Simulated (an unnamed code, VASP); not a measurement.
This is a calculation of Cu2O (Cuprite) for VASP 6.6.1.

Contents of INCAR:

```
PREC = Accurate ; ENCUT = 520
EDIFF = 1E-7 ; ISMEAR = -1
SIGMA = 0.05 ; LREAL = False
LASPH = True ; NELM = 100
ALGO = Normal ; ISIF = 2
LWAVE = False ; LCHARG = False
GGA = PE ; NBANDS = 37
```

Contents of KPOINTS:

```
regular mesh
0
Gamma
  6 6 6
```

File POSCAR:

```
Cu2O
1.0
    4.2600000000      0.0000000000      0.0000000000
    0.0000000000      4.2600000000      0.0000000000
    0.0000000000      0.0000000000      4.2600000000
Cu O
4 2
Direct
    0.7500000000      0.2500000000      0.7500000000
    0.7500000000      0.7500000000      0.2500000000
    0.2500000000      0.7500000000      0.7500000000
    0.2500000000      0.2500000000      0.2500000000
    0.5000000000      0.5000000000      0.5000000000
    0.0000000000      0.0000000000      0.0000000000
```

Potentials or basis: VASP PAW PBE potentials, release 64 (Cu, O).

Run with:

```console
$ cat potpaw_PBE.64/Cu/POTCAR potpaw_PBE.64/O/POTCAR > POTCAR
$ mpirun -np 1 vasp_std > vasp.out
```

Task: Translate it to the unnamed code. Potentials there: unnamed-code PAW.

Result: As run (the cutoff follows the program's own potentials):

input.yaml

```yaml
crystal:
  lattice:
    - [4.26, 0.0, 0.0]
    - [0.0, 4.26, 0.0]
    - [0.0, 0.0, 4.26]
  atoms:
    - { symbol: Cu, position: [0.75, 0.25, 0.75] }
    - { symbol: Cu, position: [0.75, 0.75, 0.25] }
    - { symbol: Cu, position: [0.25, 0.75, 0.75] }
    - { symbol: Cu, position: [0.25, 0.25, 0.25] }
    - { symbol: O, position: [0.5, 0.5, 0.5] }
    - { symbol: O, position: [0.0, 0.0, 0.0] }
hamiltonian:
  xc: pbe
  pseudopotentials: { kind: paw }
kpoints:
  mp_grid: { grid: [6, 6, 6] }
scf:
  occupations: { method: fermi_dirac, width: 0.05 }
output:
  forces: true
  stress: true
  eigenvalues: true
```

Potentials or basis: unnamed-code PAW.

Run with:

```console
$ dft run input.yaml --threads 2 --pin off --max-ram 5120MiB --backend cpu --events-out ev --progress --plain --runs-dir out
```

Both were run:

|  | VASP | unnamed code | unnamed code less VASP |
| --- | --- | --- | --- |
| gap on the k mesh at the Fermi level (eV) | 0.54 | 0.53 | -0.005 |
| least direct gap on the mesh (eV) | 0.54 | 0.53 | -0.005 |
| pressure (GPa) | 4.0 | 3.2 | -0.81 |

The two sets of potentials don't hold the same shells in valence.

Caveats: the pressure holds a Pulay correction of +0.4 GPa for the finite cutoff (unnamed code). A k mesh can miss the band edges. As with any semilocal functional, this PBE gap is likely too small.

How long it took:

- unnamed code: 3.6 s of wall time on 2 threads of an Intel Xeon at 2.7 GHz, started by `dft run input.yaml --threads 2 --pin off --max-ram 5120MiB --backend cpu --events-out ev --progress --plain --runs-dir out`.

Each time is that of a single run on a shared host, so it is rough. A time includes anything else that the run computed. The unnamed code was a development build.
